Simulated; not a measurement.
CuPd: atoms shaken at random, then relaxed in the fixed cell

Method: DFT, r2SCAN, all-electron LAPW, scalar-relativistic.

Command: `dft run input.yaml --threads 1 --pin off --max-ram 2048MiB --backend cpu --events-out ev --progress --plain --runs-dir out` The run took about 170 s on 1 thread of a shared machine.

```yaml
crystal:
  lattice:
    - [2.988, 0.0, 0.0]
    - [0.0, 2.988, 0.0]
    - [0.0, 0.0, 2.988]
  atoms:
    - { symbol: Cu, position: [-0.01006437, -0.0069019, -0.0102968] }
    - { symbol: Pd, position: [0.47627067, 0.50003033, 0.51100413] }
kpoints:
  mp_grid: { grid: [8, 8, 8] }
scf:
  occupations: { method: fermi_dirac, width: 0.05 }
hamiltonian:
  xc: r2scan
  pseudopotentials: { kind: all_electron, lapw: { basis_error: 0.001 } }
output:
  forces: true
  stress: true
relax:
  f_tol: 0.01
  max_steps: 80
```

Spin polarisation is left out, and whether a magnetic state lies lower isn't shown here.

The cell comes from COD entry 9008813, which wasn't checked; take it as a given geometry. The listed cell was then made from it by scaling, straining or moving an atom.

Each frame lists Cartesian positions (Å) and forces (eV/Å). Free energies count from the first step, -182368.2782 eV.

The walk took 4 evaluations in all; steps that aren't listed are left out.

Step 1: E = 0.0 meV

```
Cu   -0.0301   -0.0206   -0.0308    -0.273   0.140   0.421
Pd    1.4231    1.4941    1.5269     0.273  -0.140  -0.421
```

Step 2:

```
Cu   -0.0406   -0.0153   -0.0142
Pd    1.4337    1.4887    1.5103
```

(1) Give the energy and forces of step 2.

(2) How does the relaxation end?

Results:

(1) E = -15.7 meV
```
Cu   -0.0406   -0.0153   -0.0142    -0.131   0.067   0.202
Pd    1.4337    1.4887    1.5103     0.131  -0.067  -0.202
```

(2) It converges, with a = 2.988 Å, b = 2.988 Å, c = 2.988 Å, α = 90.00°, β = 90.00°, γ = 90.00° (conventional cell, space group Pm-3m). The last solve (at the final positions) gives E = -20.4 meV:
```
Cu   -0.0505   -0.0103    0.0012     0.000   0.001  -0.002
Pd    1.4435    1.4838    1.4949     0.000  -0.001   0.002
```
